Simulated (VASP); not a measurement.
Wanted: the native input for a VASP 6.6.1 run.

| Item | Value |
| --- | --- |
| Task | single point |
| Functional | PBE |
| Potentials or basis | VASP PAW PBE potentials, release 64 (Ti_sv_GW, Si_GW) |
| Cutoff | 450 eV |
| k mesh | 5 × 5 × 4 |
| Occupations | gaussian, width 0.02 eV |
| Spin | no spin polarisation |
| Further INCAR settings | ALGO = Normal; EDIFF = 1e-06 |

The structure of TiSi lies in POSCAR:

```
TiSi
1.0
    1.8161780000     -2.1176240000      0.0000000000
    1.8161780000      2.1176240000      0.0000000000
    0.0000000000      0.0000000000      3.8039340000
Ti Si
1 1
Direct
    0.5000000000      0.5000000000      0.0000000000
    0.0000000000      0.0000000000      0.5000000000
```

The cell comes from a database or a generator and needn't be the stable form of this composition.

One way to write it, as run:

INCAR

```
SYSTEM = TiSi
ALGO     = Normal         ! electronic algorithm
EDIFF    = 1E-6           ! SCF threshold, eV
ENCUT    = 450            ! plane-wave cutoff, eV
GGA      = PE             ! functional
ISIF     = 2              ! what is computed and relaxed
ISMEAR   = 0              ! smearing method
LASPH    = .True.         ! aspherical terms in the spheres
LCHARG   = .True.         ! write CHGCAR
LELF     = .True.         ! ELF
LREAL    = .False.        ! projectors in reciprocal space
LVHAR    = .True.       
LWAVE    = .False.        ! write WAVECAR
NELM     = 60             ! most SCF steps
PREC     = Accurate       ! precision mode
SIGMA    = 0.02           ! smearing width, eV
```

KPOINTS

```
k-points
0
Gamma
  5 5 4
  0 0 0
```

Potentials or basis: VASP PAW PBE potentials, release 64 (Ti_sv_GW, Si_GW).

Run with:

```sh
$ cat potpaw_PBE.64/Ti_sv_GW/POTCAR potpaw_PBE.64/Si_GW/POTCAR > POTCAR
$ mpirun -np 1 vasp_std > vasp.out
```

It gave:

The pressure is -0.4 GPa and the band gap on the k mesh is none (metal or under the smearing width).

Caveat: the k mesh is coarse (spacing up to 0.46 Å⁻¹), so the values aren't converged; the cutoff is under 1.25 times the usual one of these potentials, so pressure, stress and relaxed cells hold a basis-set (Pulay) error.

Wall time 8.4 s on 1 thread of AMD EPYC 9R45 96-Core Processor (Zen 5), with other jobs on the host, peak memory 0.12 GiB.
